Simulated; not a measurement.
# Relaxation of Au2S

Theory: DFT r2SCAN, scalar-relativistic, plane waves, PAW. Settings: 500 eV cutoff, 6×6×6 k-mesh, Gaussian smearing of 0.02 eV, no spin polarisation.

What was changed: biaxial strain in the a-b plane, c and atoms relaxed: +3.0 %.

Spin–orbit coupling is left out, which can shift energies with elements as heavy as these.

Command:

```bash
dft run input.yaml --threads 1 --pin off --max-ram 2560MiB --backend cpu --events-out ev --progress --plain --runs-dir out
```

Input:

```yaml
crystal:
  lattice:
    - [5.4365373233, 0.0, 0.0]
    - [0.0, 5.4365373233, 0.0]
    - [0.0, 0.0, 5.1831841276]
  atoms:
    - { symbol: S, position: [0.0, 0.0, 0.0] }
    - { symbol: S, position: [0.5, 0.5, 0.5] }
    - { symbol: Au, position: [0.25, 0.25, 0.25] }
    - { symbol: Au, position: [0.25, 0.75, 0.75] }
    - { symbol: Au, position: [0.75, 0.75, 0.25] }
    - { symbol: Au, position: [0.75, 0.25, 0.75] }
basis:
  ecutwfc: 500
kpoints:
  mp_grid: { grid: [6, 6, 6] }
hamiltonian:
  xc: r2scan
scf:
  occupations: { method: gaussian, width: 0.02 }
output:
  forces: true
  stress: true
  eigenvalues: true
relax:
  adjacent_minimum: "off"
  f_tol: 0.008
  max_steps: 40
  cell: { stress_tol: 0.015, fix: [a, b, gamma] }
```

F is the free energy. Steps run on the plane waves of an earlier cell, but the last one, and at times one on the way, on a freshly chosen basis, so a repeated geometry can differ a little in energy. The held parts of the cell keep their stress, so P needn't end at zero.

Steps:

```
step F − F(1) (eV) largest force component (eV/Å) V (Å³/atom) P (GPa)
   1         0.0000                           0.000       25.532    -2.96
   2        -0.0450                           0.000       24.836    -1.21
   3        -0.0492                           0.000       24.555    -0.43
   4        -0.0491                           0.000       24.571    -0.48
   5        -0.0480                           0.000       24.571    -0.48
```

Relaxed structure:

```
CELL_PARAMETERS angstrom
5.43654 0.00000 0.00000
0.00000 5.43654 0.00000
0.00000 0.00000 4.98807
ATOMIC_POSITIONS crystal
S 0.00000 0.00000 0.00000
S 0.50000 0.50000 0.50000
Au 0.25000 0.25000 0.25000
Au 0.25000 0.75000 0.75000
Au 0.75000 0.75000 0.25000
Au 0.75000 0.25000 0.75000
```

Symmetry: P4_2/nnm, No. 134, tetragonal system. Conventional cell: a = 5.437 Å, b = 5.437 Å, c = 4.988 Å, α = 90.00°, β = 90.00°, γ = 90.00°. S (site symmetry -42m) is surrounded by 4 Au at 2.29 Å. Au (site symmetry 2/m) has 2 S at 2.29 Å as nearest neighbours.

The run converged. It took 3.5 min on 1 thread of Intel(R) Xeon(R) Platinum 8375C CPU @ 2.90GHz (Ice Lake), on a shared host, peak memory 0.91 GiB.